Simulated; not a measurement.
# ThCu2P2 (P-3m1): exact exchange against the cheap answer

The task here is to estimate one member of a computed series from the others.

Program: an electronic-structure code. Level of theory: DFT at several levels, plane waves, PAW. These are calculated values, not measurements.

1 further run of the same task is left out (set aside as unsound or not needed).

## The starting structure

Symmetry: P-3m1, No. 164, trigonal system. Conventional cell: a = 4.021 Å, b = 4.021 Å, c = 6.491 Å, α = 90.00°, β = 90.00°, γ = 120.00°. Th (site symmetry -3m) has 6 P at 2.90 Å and 6 Cu at 3.30 Å as nearest neighbours. Cu (site symmetry 3m) is surrounded by 4 P at 2.40 to 2.41 Å. P (site symmetry 3m) has 4 Cu at 2.40 to 2.41 Å and 3 Th at 2.90 Å as nearest neighbours.

Coordinates:

```
Th Cu P
1.0
     4.02120    0.00000    0.00000
    -2.01060    3.48246    0.00000
     0.00000    0.00000    6.49089
Th Cu P
1 2 2
Direct
  0.00000 0.00000 0.00000
  0.33333 0.66667 0.63861
  0.66667 0.33333 0.36139
  0.33333 0.66667 0.26788
  0.66667 0.33333 0.73212
```

An earlier run at PBE left this cell at 18.179 Å³/atom and 0.09 GPa (8×8×4 mesh), gap on the mesh 0.11 eV.

The cell stays fixed from here on.

Levels to run, all on a 6×6×4 mesh: PBE; r²SCAN0 form (fraction 0.15); PBE0 form (fraction 0.4); r²SCAN0; HSE06 form (fraction 0.35). Hardware: 8 threads of Arm Neoverse V1, shared host.

Set-up of the first run:

Input file input.yaml:

```yaml
crystal:
  lattice:
    - [4.0212034624, 0.0, 0.0]
    - [-2.0106017312, 3.4824643523, 0.0]
    - [0.0, 0.0, 6.490885613]
  atoms:
    - { symbol: Th, position: [0.0, 0.0, 0.0] }
    - { symbol: Cu, position: [0.3333333333, 0.6666666667, 0.6386116122] }
    - { symbol: Cu, position: [0.6666666667, 0.3333333333, 0.3613883878] }
    - { symbol: P, position: [0.3333333333, 0.6666666667, 0.2678839404] }
    - { symbol: P, position: [0.6666666667, 0.3333333333, 0.7321160596] }
basis:
  ecutwfc: 420
  ecutrho_ratio: 4
kpoints:
  mp_grid: { grid: [6, 6, 4] }
hamiltonian:
  xc: pbe
scf:
  occupations: { method: gaussian, width: 0.05 }
output:
  forces: true
  stress: true
  eigenvalues: true
  populations: true
  hubbard: { sites: [{ species: Th, l: f }] }
  write_density: true
  write_potential: true
  elf: true
  volumetric_format: npy
```

Command:

```bash
$ dft run input.yaml --threads 8 --pin off --max-ram 12288MiB --backend cpu --events-out ev --progress --plain --runs-dir out
```

Steps of the session up to this table: PBE; r²SCAN0 form (fraction 0.15); PBE0 form (fraction 0.4); r²SCAN0; HSE06 form (fraction 0.35).

One table of the session follows, with a row left open; its other results are not shown here.

| level | gap on the mesh (eV) |
| --- | --- |
| PBE | 0.11 |
| r²SCAN0 form (fraction 0.15) | ? |
| PBE0 form (fraction 0.4) | 1.62 |
| r²SCAN0 | 1.15 |
| HSE06 form (fraction 0.35) | 0.57 |

Q: Estimate the row for r²SCAN0 form (fraction 0.15) from the others.

The run gave: gap on the mesh (eV): 0.78. In the column «gap on the mesh (eV)» it lies between HSE06 form (fraction 0.35) (0.57) and r²SCAN0 (1.15).

To keep in mind: Gaps are over this coarse mesh alone, and total energies of different levels can't be compared. The program warned that the SCF threshold is loose for the stress of this hybrid run. Warnings in the runs' records: stress exchange threshold loose, stress scf threshold loose.

Time and hardware: 6 timed runs behind this (inputs of 5 atoms) took 1.3 to 45 s of wall time each (median 36 s), on 8 threads of Arm Neoverse V1. Among them: PBE single point, 1.3 s; PBE fixed-volume relaxation, 7.2 s; r2SCAN0 single point, 45 s. This isn't a like-for-like benchmark. The machines were shared, so the times are rough. The program was a development build.
